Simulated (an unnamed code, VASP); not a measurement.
# One calculation of Ga3P3, two programs

```
Ga P
1.0
    12.40000    0.00000    0.00000
     0.00000   13.30000    0.00000
     0.00000    0.00000    9.90000
Ga P
3 3
Cartesian
  4.8708 5.8767 4.9241
  7.6418 5.9019 4.8128
  6.2507 8.2796 5.0907
  6.2698 4.1399 5.0169
  4.0532 7.9502 4.8116
  8.4630 7.9706 5.0331
```

Alike in both runs: functional PBE; k mesh 1 × 1 × 1; occupations gaussian, width 0.05 eV; collinear spin.

The unnamed code relaxed the structure, and its values are those at the end. VASP's run is a single point on that final structure, the one shown.

|  | VASP | unnamed code |
| --- | --- | --- |
| version | VASP 6.6.1 | unnamed code |
| potentials or method | VASP PAW PBE potentials, release 64 (Ga_d, P) | scalar-relativistic, plane waves, PAW |
| plane-wave cutoff (eV) | 520 | 420 |
| valence electrons in the cell | 54 | 54 |

|  | VASP | unnamed code | unnamed code less VASP |
| --- | --- | --- | --- |
| gap on the k mesh at the Fermi level (eV) | 0.67 | 0.67 | +0.004 |
| rms of the force components (eV/Å) | 0.018 | 0.015 | -0.0031 |
| net moment per atom (μB) | 0.00 | 0.00 | 0.000 |

The unnamed code warned: «seeded_moment_not_kept».

Time and hardware:

- unnamed code: 78 s of wall time on 4 threads of an Arm Neoverse V1, started by `dft run input.yaml --threads 4 --pin off --max-ram 11264MiB --backend cpu --events-out ev --progress --plain --runs-dir out`.

Each run was timed once on a host shared with other jobs, which can slow it. The unnamed code's time covers its whole relaxation, of 10 steps. The unnamed code was a development build. These times show the scale of the cost.
